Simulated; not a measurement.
**Which way does KBr + HgF ⇌ KF + HgBr run?**

Plane-wave DFT with scalar-relativistic PAW potentials, cutoff 420 eV, Γ-centred meshes chosen by cell and gap, Gaussian smearing with energies taken to zero width. Every cell was relaxed (cell and atoms) in a run of its own, within the symmetry of its start. Functional: PBE+D3(BJ).

Total energies hold large constants for each element; a whole number of eV per atom of each element is taken off below, which cancels in a balanced reaction.

```csv
compound,lowest structure computed,structures tried,V (Å³/atom),gap on mesh (eV),"E (eV per formula unit, common shift removed)"
KBr,Fm-3m,1,35.38,4.48,-3.9110
HgF,I4/mmm,1,19.23,1.73,-2.8356
KF,Fm-3m,1,19.11,6.17,-5.1126
HgBr,I4/mmm,1,30.50,1.91,-2.0434
```

Question: Work out the reaction energy at 0 K.

Answer: ΔE = E(KF) + E(HgBr) − E(KBr) − E(HgF) = -0.409 eV, or -40 kJ per mole of reaction (-102 meV/atom). The right side is lower: K takes F and Hg takes Br. Pauling's electronegativities (K 0.82, Hg 2.0; Br 2.96, F 3.98) would pair K with F, the most ionic bond; the result follows that. All four are computed as solids; where they are solids at ordinary conditions entropy changes little. A lower structure that wasn't tried would shift the value, and mixed crystals may lie lower than either side.

Spin-orbit coupling is left out, which matters for the bands of heavy elements.

Time and hardware: 4 timed runs behind this (PBE+D3(BJ) cell relaxation; inputs of 2 to 4 atoms) needed 1.3 to 93 s of wall time each, on one thread of Arm Neoverse V1 or Arm Neoverse V2 (where recorded). Launch command of the longest: `dft run input.yaml --threads 1 --pin off --max-ram 2560MiB --backend cpu --events-out ev --progress --plain --runs-dir out`. Some hosts were shared, so the times are rough. The program was a development build.
